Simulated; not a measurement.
# ThGa2 (I4_1/amd): zero-pressure volume and bulk modulus with PBE + D3(BJ)-ATM

The task here is to estimate one member of a computed series from the others.

Method: DFT PBE + D3(BJ)-ATM, scalar-relativistic, plane waves, PAW.

1 further run of the same task is left out (set aside as unsound or not needed).

## The structure to begin with

It takes space group I4_1/amd (No. 141, tetragonal). The conventional cell has a = 4.237 Å, b = 4.237 Å, c = 14.669 Å, α = 90.00°, β = 90.00°, γ = 90.00°. Th (site symmetry -4m2) is surrounded by 12 Ga at 3.24 Å. Ga (site symmetry 2mm) is surrounded by 3 Ga at 2.44 to 2.45 Å.

As a file:

```xyz
6
Lattice="-2.1185 2.1185 7.3347 2.1185 -2.1185 7.3347 2.1185 2.1185 -7.3347" Properties=species:S:1:pos:R:3 pbc="T T T"
Th    0.0000    0.0000    0.0000
Th    0.0000    2.1185    3.6673
Ga    0.0000    0.0000    6.1139
Ga    2.1185    0.0000    2.4466
Ga    2.1185    0.0000    4.8881
Ga    0.0000    0.0000    8.5554
```

At PBE, an earlier run found 2.11 GPa for this cell of 21.947 Å³/atom (10×10×10 mesh), a metal on this mesh.

Set-up of the first run:

input.yaml

```yaml
crystal:
  lattice:
    - [-2.1185469556, 2.1185469556, 7.3346771062]
    - [2.1185469556, -2.1185469556, 7.3346771062]
    - [2.1185469556, 2.1185469556, -7.3346771062]
  atoms:
    - { symbol: Th, position: [0.0, 0.0, 0.0] }
    - { symbol: Th, position: [0.75, 0.25, 0.5] }
    - { symbol: Ga, position: [0.4167809923, 0.4167809923, 0.0] }
    - { symbol: Ga, position: [0.1667809923, 0.6667809923, 0.5] }
    - { symbol: Ga, position: [0.3332190077, 0.8332190077, 0.5] }
    - { symbol: Ga, position: [0.5832190077, 0.5832190077, 0.0] }
basis:
  ecutwfc: 420
  ecutrho_ratio: 4
kpoints:
  mp_grid: { grid: [10, 10, 10] }
hamiltonian:
  xc: pbe
  dispersion: d3bjatm
scf:
  occupations: { method: gaussian, width: 0.05 }
output:
  forces: true
  stress: true
  eigenvalues: true
relax:
  f_tol: 0.02
  max_steps: 40
  cell: { stress_tol: 0.2, fix: [volume] }
```

The run is started by

```
$ dft run input.yaml --threads 8 --pin off --max-ram 12288MiB --backend cpu --events-out ev --progress --plain --runs-dir out
```

Steps of the session up to this table: At the given cell; Stepping to 21.859 Å³/atom; Volume × 0.98 of the new zero; Volume × 1.02 of the new zero; Volume × 0.96 of the new zero; Volume × 1.04 of the new zero.

One table of the session follows, with a row left open; its other results are not shown here.

It belongs to the step «Energy and pressure against volume». 

| volume (Å³/atom) | energy (meV/atom) | pressure (GPa) |
| --- | --- | --- |
| 20.984 | 11.23 | 4.40 |
| 21.422 | 2.53 | 2.02 |
| 21.859 | 0.00 | -0.12 |
| 22.296 | ? | ? |
| 22.733 | 10.90 | -3.74 |

Q: Estimate the row for volume (Å³/atom) = 22.296 from the others.

Worked estimate for «energy (meV/atom)». A straight line through the neighbours (21.859, 0.00) and (22.733, 10.90) gives 0.00 + (10.90 − 0.00) × (22.296 − 21.859) / (22.733 − 21.859) = 5.45; a parabola fitted to 3 rows on both sides gives 2.79.

**Answer.** energy (meV/atom): 2.98; pressure (GPa): -2.02. In «energy (meV/atom)» the line misses by +2.47 and the parabola by -0.19.

Run times: 7 of the runs behind this (inputs of 6 atoms) took 14 to 33 s of wall time each (median 19 s), on 8 threads of Arm Neoverse V1. Among them: PBE fixed-volume relaxation, 33 s. The hosts were shared, and the program was a development build.
